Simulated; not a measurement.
**Which way does HBr + ZrCl ⇌ HCl + ZrBr run?**

Plane-wave DFT with scalar-relativistic PAW potentials, cutoff 420 eV, Γ-centred meshes chosen by cell and gap, Gaussian smearing with energies taken to zero width. Every cell was relaxed (cell and atoms) in a run of its own, within the symmetry of its start. Functional: PBE+D3(BJ).

Total energies hold large constants for each element; a whole number of eV per atom of each element is taken off below, which cancels in a balanced reaction.

| compound | lowest structure computed | structures tried | V (Å³/atom) | gap on mesh (eV) | E (eV per formula unit, common shift removed) |
| --- | --- | --- | --- | --- | --- |
| HBr | Cmc2_1 | 4 | 22.50 | 4.72 | -0.7546 |
| ZrCl | R-3m | 2 | 22.21 | 0.00 | -3.6200 |
| HCl | Cmc2_1 | 4 | 19.36 | 5.89 | -1.5379 |
| ZrBr | R-3m | 2 | 24.56 | 0.00 | -2.7940 |

**Question.** Work out the reaction energy at 0 K.

**Answer.** ΔE = E(HCl) + E(ZrBr) − E(HBr) − E(ZrCl) = 0.043 eV, or 4.1 kJ per mole of reaction (10.7 meV/atom). The left side is lower: H takes Br and Zr takes Cl. Pauling's electronegativities (Zr 1.33, H 2.2; Br 2.96, Cl 3.16) would pair Zr with Cl, the most ionic bond; the result follows that. The margin is under 15 meV/atom, within the error of the functional, so another functional could turn the sign. All four are computed as solids; where they are solids at ordinary conditions entropy changes little, while the two hydrogen compounds are gases or liquids there; with one on each side their heats of sublimation and entropies cancel only in part. A lower structure that wasn't tried would shift the value, and mixed crystals may lie lower than either side.

Timing: 4 timed runs behind this (PBE+D3(BJ) cell relaxation; inputs of 4 atoms) needed 23 s to 4 min of wall time each, on 1 to 2 threads of Arm Neoverse V1 or Arm Neoverse V2 (where recorded). Some hosts were shared, and the program was a development build.
